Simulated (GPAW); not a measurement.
Crystal: SrFeO3.

```
Sr Fe O
1.0
     3.82881    0.00000    0.00000
     0.00000    3.82881    0.00000
     0.00000    0.00000    3.82881
Sr Fe O
1 1 3
Direct
  0.00000 0.00000 0.00000
  0.50000 0.50000 0.50000
  0.50000 0.50000 0.00000
  0.50000 0.00000 0.50000
  0.00000 0.50000 0.50000
```

The cell is a database's computed one.

Base run:

- Program: GPAW 26.7.0
- Functional: PBEsol
- Potentials or basis: PAW data sets generated in the run's folder for this functional
- Cutoff: 800 eV
- Basis: pw
- k mesh: 6 × 6 × 6
- Occupations: fermi-dirac, width 0.05 eV
- Spin: collinear spin, ferromagnetic start
- Starting moments: [0.0, 3.0, 0.0, 0.0, 0.0] μB
- Hubbard terms: Fe d U = 1 eV

Its results: pressure -0.6 GPa; net moment 3.83 μB per cell; site moments Sr +0.01; Fe +3.19; O +0.12 μB.

Question: The run is repeated on the same cell with these changes: hubbard terms from Fe d U = 1 eV to none. What comes out?

Answer: Pressure -3.6 GPa; net moment 3.36 μB per cell; site moments Sr +0.01; Fe +2.75; O +0.11 μB.

Caveats: a cell with one magnetic atom can't hold antiferromagnetic order, which such compounds often take.

Wall time of the runs with 5 atoms in the input: PBEsol band structure, 6 min; PBEsol+U band structure, 6.3 min. They ran on one thread of Intel Xeon at 2.5 GHz (Skylake/Cascade Lake). This isn't a like-for-like benchmark. The hosts were shared with other jobs, which can slow a run.
